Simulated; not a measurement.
EuMg2Sb2: relaxation of the atoms with PBE

Crystal: EuMg2Sb2.

```
Eu Sb Mg
1.0
     4.69500    0.00000    0.00000
    -2.34750    4.06599    0.00000
     0.00000    0.00000    7.64676
Eu Sb Mg
1 2 2
Direct
  0.00000 0.00000 0.00000
  0.33333 0.66667 0.25290
  0.66667 0.33333 0.74710
  0.66667 0.33333 0.36920
  0.33333 0.66667 0.63080
```

The cell isn't the ideal one: strained by -1 %.

```json
{
 "Program": "unnamed code",
 "Task": "relaxation of the atoms",
 "Functional": "PBE",
 "Potentials or basis": "built-in PAW",
 "Cutoff": "420 eV (not typed: the program's choice for these potentials)",
 "k mesh": "5 × 5 × 3",
 "Occupations": "fermi-dirac, width 0.05 eV",
 "Spin": "collinear spin, ferromagnetic start",
 "Starting moments": "[7.0, 0.0, 0.0, 0.0, 0.0] μB"
}
```

| Property | Result |
| --- | --- |
| Energy gained by relaxing | 1.0 meV/atom |
| Ionic steps | 4 |
| Pressure after relaxing | 0.7 GPa |
| Band gap on the k mesh | none (metal or under the smearing width) |
| Net moment | 7.00 μB per cell |
| Absolute moment | 7.17 μB per cell |
| Site moments | Eu +6.85; Sb -0.02; Mg -0.00 μB |

Stress tensor (GPa, compression positive):
```
0.81 0.00 0.00
0.00 0.81 0.00
0.00 0.00 0.37
```

The path:
| step | energy change (eV) | largest force (eV/Å) |
| --- | --- | --- |
| 1 | 0.0000 | 0.1831 |
| 2 | -0.0017 | 0.1473 |
| 3 | -0.0051 | 0.0017 |
| 4 | -0.0051 | 0.0017 |

Final structure:
```cif
data_structure
_symmetry_space_group_name_H-M 'P 1'
_symmetry_Int_Tables_number 1
_cell_length_a 4.6950
_cell_length_b 4.6950
_cell_length_c 7.6468
_cell_angle_alpha 90.000
_cell_angle_beta 90.000
_cell_angle_gamma 120.000
_cell_volume 145.98
loop_
_atom_site_label
_atom_site_type_symbol
_atom_site_fract_x
_atom_site_fract_y
_atom_site_fract_z
_atom_site_occupancy
Eu1 Eu 0.00000 0.00000 0.00000 1
Sb1 Sb 0.33333 0.66667 0.24923 1
Sb2 Sb 0.66667 0.33333 0.75077 1
Mg1 Mg 0.66667 0.33333 0.36906 1
Mg2 Mg 0.33333 0.66667 0.63094 1
```

Levels at points of the mesh, in eV from the Fermi level:
Spin up:
```tsv
k point	band 34	band 35	band 36	band 37	band 38	band 39	band 40	band 41
(0.00, 0.00, 0.00)	-0.27	0.00	0.03	0.03	0.91	0.92	1.23	1.45
```
Spin down:
```
           k point  band 27  band 28  band 29  band 30  band 31  band 32  band 33  band 34
(0.00, 0.00, 0.00)    -1.92    -0.84    -0.84    -0.72     0.78     1.11     1.74     2.03
```

Run time: 19 s on 2 threads of Arm Neoverse V2, on a shared host, peak memory 0.52 GiB.

Caveat: spin-orbit coupling is left out, which moves the levels of the heavy elements; a cell with one magnetic atom can't hold antiferromagnetic order, which such compounds often take; without U or exact exchange the f levels are misplaced, which can close gaps and shift moments and volumes; the thresholds are loose for stress. The state reached can hang on the start; a lower one may exist.
